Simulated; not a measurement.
**ScS: further runs on the relaxed cell**

The task here is to estimate one member of a computed series from the others.

Program: an electronic-structure code. Level of theory: DFT PBE, scalar-relativistic, plane waves, PAW. These are calculated values, not measurements.

1 further run of the same task is left out (set aside as unsound or not needed).

## The starting structure

It takes space group Fm-3m (No. 225, cubic). The conventional cell has a = 5.218 Å, b = 5.218 Å, c = 5.218 Å, α = 90.00°, β = 90.00°, γ = 90.00°. Around Sc (site symmetry m-3m) lie 6 S at 2.61 Å. S (site symmetry m-3m) has 6 Sc at 2.61 Å as nearest neighbours.

Coordinates:

```cif
data_structure
_symmetry_space_group_name_H-M 'P 1'
_symmetry_Int_Tables_number 1
_cell_length_a 3.6896
_cell_length_b 3.6896
_cell_length_c 3.6896
_cell_angle_alpha 60.000
_cell_angle_beta 60.000
_cell_angle_gamma 60.000
_cell_volume 35.52
loop_
_atom_site_label
_atom_site_type_symbol
_atom_site_fract_x
_atom_site_fract_y
_atom_site_fract_z
_atom_site_occupancy
Sc1 Sc 0.50000 0.50000 0.50000 1
S1 S 0.00000 0.00000 0.00000 1
```

This cell was relaxed beforehand with the same method: volume 17.76 Å³/atom, gap on the mesh none (metal).

The first run:

The input, input.yaml:

```yaml
crystal:
  lattice:
    - [0.0, 2.6089619885, 2.6089619885]
    - [2.6089619885, 0.0, 2.6089619885]
    - [2.6089619885, 2.6089619885, 0.0]
  atoms:
    - { symbol: Sc, position: [0.5, 0.5, 0.5] }
    - { symbol: S, position: [0.0, 0.0, 0.0] }
basis:
  ecutwfc: 420
kpoints:
  mp_grid: { grid: [14, 14, 14] }
  band_path:
    path:
      - [[0.0, 0.0, 0.0], [0.5, 0.0, 0.5], [0.625, 0.25, 0.625]]
      - [[0.375, 0.375, 0.75], [0.0, 0.0, 0.0], [0.5, 0.5, 0.5], [0.5, 0.25, 0.75], [0.5, 0.0, 0.5]]
    npoints: 14
hamiltonian:
  xc: pbe
scf:
  occupations: { method: gaussian, width: 0.1 }
  n_extra_bands: 6
output:
  forces: true
  stress: true
  eigenvalues: true
  populations: true
  dos: { projected: true, de: 0.02, nscf_kmesh: { grid: [21, 21, 21] } }
  bader: true
  write_density: true
  write_potential: true
  elf: true
  volumetric_format: npy
```

Run with:

```sh
$ dft run input.yaml --threads 1 --pin off --max-ram 2560MiB --backend cpu --events-out ev --progress --plain --runs-dir out
```

Steps of the session up to this table: Static run: bands, density of states and charges; The cell as listed, for comparison; Point at V/V0 = 0.97; The cell scaled to 1.03 of its volume; Volume × 0.94; The cell scaled to 1.06 of its volume; Volume × 0.91; The cell scaled to 1.10 of its volume; The cell scaled to 0.88 of its volume.

One table of the session follows, with a row left open; its other results are not shown here.

It belongs to the step «Equation of state». 

```
volume (Å³/atom)  energy above the lowest point (meV/atom)  pressure (GPa)
          15.627                                      99.0           16.68
          16.160                                      52.5           11.46
          16.693                                      22.0            7.02
          17.226                                         ?               ?
          17.758                                       0.0           -0.01
          18.291                                       4.8           -2.77
          18.824                                      18.1           -5.12
          19.534                                      46.8           -7.73
```

Estimate the missing values for volume (Å³/atom) = 17.226.

Worked estimate for «energy above the lowest point (meV/atom)». A straight line through the neighbours (16.693, 22.0) and (17.758, 0.0) gives 22.0 + (0.0 − 22.0) × (17.226 − 16.693) / (17.758 − 16.693) = 11.0; a parabola fitted to 4 rows on both sides gives 5.1.

**Answer.** energy above the lowest point (meV/atom): 5.2; pressure (GPa): 3.22. In «energy above the lowest point (meV/atom)» the line misses by +5.8 and the parabola by -0.1.

Limits of these values: The final runs have no spin polarisation, so no magnetic state was tried and one may lie lower.

Wall time of the runs with 2 atoms in the input, where recorded: PBE single point (9 runs), 2.4 to 13 s each; PBE cell relaxation, 11 s. They ran on one thread of Intel Xeon 6975P-C (Granite Rapids) or Intel Xeon Platinum 8375C (Ice Lake), where recorded. Each time covers all that its run computed. Some hosts were shared, and the program was a development build.
